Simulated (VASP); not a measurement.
Input of a VASP 6.6.1 run:

INCAR

```
  PREC = Accurate
  ENCUT = 600
  EDIFF = 1E-7
  ISMEAR = 0
  SIGMA = 0.03
  LREAL = F
  LASPH = T
  NELM = 80
  ALGO = Normal
  ISIF = 3
  LWAVE = F
  LCHARG = F
  GGA = PS
  IBRION = 2
  NSW = 90
  EDIFFG = -0.005
  LATTICE_CONSTRAINTS = .TRUE. .TRUE. .FALSE.
```

Contents of KPOINTS:

```
regular mesh
0
Gamma
  9 9 1
```

POSCAR

```
Bi2Te3                                  
1.0
    4.3468740436     -0.0000000000      0.0000000000
   -2.1734370218      3.7645033478      0.0000000000
    0.0000000000      0.0000000000     25.5530903300
  Te              Bi            
     3     2
Direct
     0.0000000000000000    0.0000000000000000    0.3530271800404152
     0.6666666699999979    0.3333333300000021    0.5000000000000000
     0.3333333300000021    0.6666666699999979    0.6469728199595848
     0.3333333300000021    0.6666666699999979    0.4202907152535559
     0.0000000000000000    0.0000000000000000    0.5797092847464440
```

Potentials or basis: VASP PAW PBE potentials, release 64 (Te, Bi_d).

The run is started by

```bash
$ cat potpaw_PBE.64/Te/POTCAR potpaw_PBE.64/Bi_d/POTCAR > POTCAR
$ mpirun -np 1 vasp_std > vasp.out
```

Task: Estimate the space group after relaxing (to 0.05 Å).

Result: P-3m1 (No. 164).

Task: What does it give for the band gap on the k mesh?

Result: 0.96 eV, indirect (least direct gap 1.27 eV).

Forces on the atoms (eV/Å):
```
Te   0.000  0.000  0.004
Te   0.000  0.000  0.000
Te   0.000  0.000 -0.004
Bi   0.000  0.000  0.002
Bi   0.000  0.000 -0.002
```

Caveat: the PAW data sets were made with another functional, which shifts forces and pressure a little; spin-orbit coupling is left out, which as a rule narrows the gap of such compounds by several tenths of an eV; without dispersion, layers of such crystals drift apart on relaxing, which shifts levels and gaps.

Cost: the PBEsol cell relaxation behind this (5 atoms in its input) took 7.6 min (wall time) on one MPI rank of Intel Xeon Platinum 8488C (Sapphire Rapids). The host was shared with other jobs, which can slow a run.
